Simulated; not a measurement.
A first try at an equation of state with a fit of BN, space group P6_3mc, using the DFT code, driven from Python.

`eos.py`
```python
'''Bulk modulus of BN from an E(V) curve.'''

from dataclasses import dataclass

import dft as az
import numpy as np


@dataclass(frozen=True)
class Settings:
    occupations: str = 'fixed'
    max_scf: int = 3
    kmesh: tuple[int, ...] = (12, 12, 6)


settings = Settings()

VECTORS = np.array([
    [2.536, 0.0, 0.0],
    [-1.268, 2.19624042, 0.0],
    [0.0, 0.0, 4.199],
])
SITES = [
    ('B', (2 / 3, 1 / 3, 0.0)),
    ('B', (1 / 3, 2 / 3, 0.5)),
    ('N', (2 / 3, 1 / 3, 0.375)),
    ('N', (1 / 3, 2 / 3, 0.875)),
]


def on_lattice(cell):
    crystal = az.Crystal(lattice=az.Lattice.of(cell))
    for symbol, position in SITES:
        crystal = crystal.atom(symbol, position)
    return crystal

# scale the volume, keep shape and fractions
volumes, energies = [], []
for scale in np.linspace(0.92, 1.08, 7):
    cell = VECTORS * scale ** (1 / 3)
    calc = (
        on_lattice(cell).calculation()
        .functional(az.Functional.LDA)
        .occupations(settings.occupations)
        .basis(17 * az.Ha)
        .scf(max_iterations=settings.max_scf)
        .kpoints(*settings.kmesh)
    )
    rep = calc.run().report
    volumes.append(abs(np.linalg.det(cell)) / len(SITES))
    energies.append(rep['free_energy_ev'] / len(SITES))
    print(f'V = {volumes[-1]:8.4f} A^3/atom  F = {energies[-1]:.5f} eV/atom')

# third-order Birch-Murnaghan: a cubic in V^(-2/3)
x = np.array(volumes) ** (-2 / 3)
poly = np.polynomial.Polynomial.fit(x, energies, 3).convert()
roots = poly.deriv().roots()
x0 = min((r.real for r in roots if abs(r.imag) < 1e-9 and poly.deriv(2)(r.real) > 0), key=lambda r: abs(r - x.mean()))
v0 = x0 ** -1.5
b0 = 4 / 9 * poly.deriv(2)(x0) * v0 ** (-7 / 3) * 160.21766
b1 = 4 + 2 / 3 * x0 * poly.deriv(3)(x0) / poly.deriv(2)(x0)
print(f'V0 = {v0:.4f} A^3/atom, B0 = {b0:.1f} GPa, dB/dP = {b1:.2f}')
```

```console
$ python eos.py
Traceback (most recent call last):
  File "eos.py", line 49, in <module>
    rep = calc.run().report
          ~~~~~~~~^^
  ...
dft.NonConvergedError: did not converge after 3 iterations: dr2 = 1.78e-4 (threshold 1.00e-7), under the density mixer `msr1`, which `scf.mixing.algorithm: auto` chose by the deck's other keys (type `scf.mixing.algorithm: msr1` to keep it); at k-index 4, counted from 0 in this SCF's own list of k-points, the highest band that the last eigensolve's fill by count filled, 12.482714 eV, and the lowest that it left empty, 21.105478 eV, lay 8.623e0 eV apart, the closest at any k-point: where those lie closer than the levels still move from one iteration to the next, and no symmetry of the run holds them equal, such a fill need not settle, and opposed starting moments at zero total moment, or else a narrow smearing, may settle it (`scf.occupations.method`, Limitations, in the input reference); raise `scf.max_iter`, which need not help a stalled SCF, or adjust the mixing (`scf.mixing`) or, under a smearing, its width (`scf.occupations.width`, in either direction: another width is another result); this SCF holds its density and magnetisation to the symmetry operations that it keeps, and cannot end on a state that breaks one of them: if the state sought breaks one, re-run with [...]
$ echo $?
1
```
(Library frames cut from the traceback.)

Find the fault and give the corrected script.

The fault: the SCF is allowed too few iterations. The correction:

```diff
--- before
+++ after
@@ -11,3 +11,3 @@
     occupations: str = 'fixed'
-    max_scf: int = 3
+    tolerance: float = 1e-09
     kmesh: tuple[int, ...] = (12, 12, 6)
@@ -45,3 +45,3 @@
         .basis(17 * az.Ha)
-        .scf(max_iterations=settings.max_scf)
+        .scf(tolerance=settings.tolerance)
         .kpoints(*settings.kmesh)
```

With that change:

`python eos.py` gives:
```text
V =   5.3790 A^3/atom  F = -263.18564 eV/atom
V =   5.5349 A^3/atom  F = -263.20876 eV/atom
V =   5.6908 A^3/atom  F = -263.21915 eV/atom
V =   5.8468 A^3/atom  F = -263.21834 eV/atom
V =   6.0027 A^3/atom  F = -263.20765 eV/atom
V =   6.1586 A^3/atom  F = -263.18824 eV/atom
V =   6.3145 A^3/atom  F = -263.16115 eV/atom
V0 = 5.7560 A^3/atom, B0 = 402.7 GPa, dB/dP = 3.66
```

Caveats:
- Absolute energies stand on the zero of these potentials, so only differences at equal settings mean something.
- Shape and fractional positions are held along the curve, so the bulk modulus is an upper value where they are free to relax.
- Of the deposited cell: the entry's cell lengths or inner coordinates differ somewhat from later room-temperature determinations.
- The starting cell is as deposited in a crystallographic database; the results hold for this polymorph, which needn't be the stable one.
- It ran for 13 s on 1 thread of Arm Neoverse V2, on a shared host, peak memory 0.36 GiB.
